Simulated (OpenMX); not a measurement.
The system is SiRu.

```
CELL_PARAMETERS angstrom
2.91612 0.00000 0.00000
0.00000 2.91612 0.00000
0.00000 0.00000 2.91612
ATOMIC_POSITIONS crystal
Ru 0.00000 0.00000 0.00000
Si 0.50000 0.50000 0.50000
```

The cell comes from a database or a generator and needn't be the stable form of this composition.

```yaml
Program: OpenMX 3.8.5
Task: single point
Functional: PBE
Potentials_or_basis: OpenMX 2013 PBE set, Ru7.0-s3p2d2, Si7.0-s2p2d1, grid cutoff 400 Ry
k_mesh: 9 × 9 × 9
Occupations: fermi-dirac, width 0.05 eV
Spin: no spin polarisation
```

On this cell: pressure 10.5 GPa; largest force zero by symmetry; band gap on the k mesh none (metal or under the smearing width).

The same run follows on a disturbed copy (atoms moved at random, drawn with an rms of 0.05 Å):

```xyz
2
Lattice="2.9161 0.0000 0.0000 0.0000 2.9161 0.0000 0.0000 0.0000 2.9161" Properties=species:S:1:pos:R:3 pbc="T T T"
Ru   -0.0197   -0.0371   -0.0219
Si    1.4469    1.4952    1.4865
```

Task: What does the disturbed cell give?

Result: The energy (extrapolated to zero smearing) moves by +11.6 meV/atom; pressure 11.3 GPa; largest force 0.517 eV/Å; band gap on the k mesh none (metal or under the smearing width).

Forces on the atoms (eV/Å):
```
Ru   0.049  0.427  0.286
Si  -0.050 -0.422 -0.289
```

Caveats: the basis of atomic orbitals isn't converged, which shifts pressures, moduli and gaps.

Of two timed runs behind this (PBE single point; inputs of 2 atoms), the shorter took 1.7 min of wall time and the longer 1.8 min, on one thread of Arm Neoverse V2. Launch command: `openmx SiRu.dat -nt 1 > SiRu.std`. The hosts were shared with other jobs.
